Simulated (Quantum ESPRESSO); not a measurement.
Crystal: HfB.

```
Hf B
1.0
     0.00000    2.31000    2.31000
     2.31000    0.00000    2.31000
     2.31000    2.31000    0.00000
Hf B
1 1
Direct
  0.50000 0.50000 0.50000
  0.00000 0.00000 0.00000
```

```yaml
Program: Quantum ESPRESSO 7.5
Task: single point
Functional: PBE
Potentials_or_basis: SSSP 1.3 efficiency PBE
Cutoff: 816 eV
Density_cutoff: 5987 eV
k_mesh: 10 × 10 × 10
Occupations: fermi-dirac, width 0.05 eV
Spin: no spin polarisation
```

On this cell: pressure 30.7 GPa; largest force zero by symmetry; band gap on the k mesh none (metal or under the smearing width).

The same run follows on a disturbed copy (atoms moved at random, drawn with an rms of 0.05 Å):

```
Hf B
1.0
     0.00000    2.31000    2.31000
     2.31000    0.00000    2.31000
     2.31000    2.31000    0.00000
Hf B
1 1
Direct
  0.49679 0.51141 0.50846
  0.99035 0.99461 0.99282
```

**Question.** What does the disturbed cell give?

**Answer.** The energy (extrapolated to zero smearing) moves by +29.7 meV/atom; pressure 31.4 GPa; largest force 1.161 eV/Å; band gap on the k mesh none (metal or under the smearing width).

Forces in eV/Å, atoms in the order of the input:
```
Hf  -0.829 -0.559 -0.589
B    0.829  0.559  0.589
```

Stress tensor (GPa, compression positive):
```
31.99 -0.52 -0.55
-0.52 31.09 -0.37
-0.55 -0.37 31.17
```

Caveats: the pressure on the cell as given is tens of GPa (some runs).

Timing: of two timed runs behind this (PBE single point; inputs of 2 atoms), the shorter took 35 s of wall time and the longer 3.8 min, on one thread of AMD EPYC 7R43 (Zen 3). Launch command of the longer: `OMP_NUM_THREADS=1 pw.x -in pw.in > pw.out`. The hosts were shared, so the times are rough.
